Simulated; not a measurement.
Runs of the program on CdCl2. The structure is trigonal, space group R-3m (No. 166). Conventional cell: a = 3.850 Å, b = 3.850 Å, c = 17.460 Å, α = 90.00°, β = 90.00°, γ = 120.00°. Cd (site symmetry -3m) has 6 Cl at 2.66 Å as nearest neighbours. Cl (site symmetry 3m) has 3 Cd at 2.66 Å as nearest neighbours.

| task | level | cell | cutoff (eV) | gap on the mesh (eV) | pressure (GPa) | largest force (eV/Å) |
| --- | --- | --- | --- | --- | --- | --- |
| band structure | LDA | as given | 213 | 3.08 | -3.6 | 0.46 |
| relaxation of cell and atoms | PBEsol | relaxed to 10 GPa | - | (c) | 10.0 | - |
| relaxation of cell and atoms | PBEsol | relaxed to 20 GPa | - | 3.68 | 20.0 | - |
| relaxation of cell and atoms | PBEsol | relaxed to 30 GPa | - | 3.44 | 30.0 | - |
| relaxation of cell and atoms | PBEsol | relaxed to 5 GPa | - | 3.44 | 5.0 | - |
| band structure | PBEsol | as given | 213 | 3.27 | (a) | (b) |
| relaxation of cell and atoms | PBEsol | relaxed | - | 3.62 | 0.0 | - |

Alike in all rows: potentials or basis all-electron LAPW, scalar-relativistic; no spin polarisation; k mesh 8 × 8 × 8; smearing fermi-dirac 0.05 eV; basis error allowed 0.002 eV/atom.

Estimate the missing entries.

(a) -1.3; (b) 0.32; (c) 3.51.

Caveats: the cell's inner coordinates are idealised or old, which leaves forces on the atoms (some runs).

A k mesh can miss the band edges, and the runs leave out spin-orbit coupling on Cd.

Wall time of the runs with 3 atoms in the input: LDA band structure, 17 s on 2 threads of Arm Neoverse V1; PBEsol band structure, 17 s on 2 threads of Arm Neoverse V1; PBEsol cell relaxation (5 runs), 17 to 20 s each on 2 threads of AMD EPYC 9R45 (Zen 5). The times give a sense of scale, and aren't a controlled comparison. The hosts were shared, so the times are rough. The program was a development build.
